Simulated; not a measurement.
## How far is PAW off for Ti2Cd?

```
CELL_PARAMETERS angstrom
-1.43250 1.43250 6.71000
1.43250 -1.43250 6.71000
1.43250 1.43250 -6.71000
ATOMIC_POSITIONS crystal
Ti 0.32400 0.32400 0.00000
Ti 0.67600 0.67600 0.00000
Cd 0.00000 0.00000 0.00000
```

Atom numbers follow the list: Ti1, Ti2, Cd3.

The cell is COD entry 1525205, as deposited and not checked against the literature; nothing was relaxed.

All numbers are computed: DFT, PBE, PAW with the program's default frozen-core files, scalar-relativistic; DFT, PBE, all-electron PAW with datasets made for the crystal, scalar-relativistic; DFT, PBE, all-electron LAPW, scalar-relativistic.

For PAW: a Γ-centred 16×16×16 k mesh, Fermi–Dirac smearing of 0.08 eV, cutoff 420 eV, no spin polarisation. The crystal-made all-electron datasets (AE datasets) take a cutoff of 260 eV at this cell. LAPW targets a basis error of 1 meV/atom. The runs share mesh, smearing and spin set-up. Plane-wave (PAW) pressures include the program's estimate of the Pulay term.

Stress and pressure are positive in compression.

Levels count from the Fermi level.

```json
{"quantity": "pressure (GPa)", "PAW": "0.30", "AE datasets": "0.29", "LAPW": "0.28"}
{"quantity": "stress xx (GPa)", "PAW": "0.32", "AE datasets": "0.31", "LAPW": "0.30"}
{"quantity": "stress zz (GPa)", "PAW": "0.25", "AE datasets": "0.24", "LAPW": "0.24"}
{"quantity": "force on Ti1, z (eV/Å)", "PAW": "-0.167", "AE datasets": "-0.164", "LAPW": "-0.165"}
{"quantity": "highest filled level at Γ (eV)", "PAW": "-0.669", "AE datasets": "-0.670", "LAPW": "-0.670"}
{"quantity": "lowest empty level at Γ (eV)", "PAW": "0.023", "AE datasets": "0.023", "LAPW": "0.023"}
{"quantity": "highest filled level at N (eV)", "PAW": "-0.524", "AE datasets": "-0.525", "LAPW": "-0.525"}
{"quantity": "lowest empty level at N (eV)", "PAW": "0.298", "AE datasets": "0.298", "LAPW": "0.298"}
```

PAW's pressure differs from the LAPW value by about 0.01 GPa or less. Datasets made for the crystal and LAPW share parts of one code, so their agreement isn't an independent check.

Timing: 3 timed runs behind this (inputs of 3 atoms) took 50 s to 2.2 min of wall time each, on one thread of Arm Neoverse V2. Launch command: `dft run input.yaml --threads 1 --pin off --max-ram 4096MiB --backend cpu --events-out ev --progress --plain --runs-dir out`. The hosts were shared, and the program was a development build.
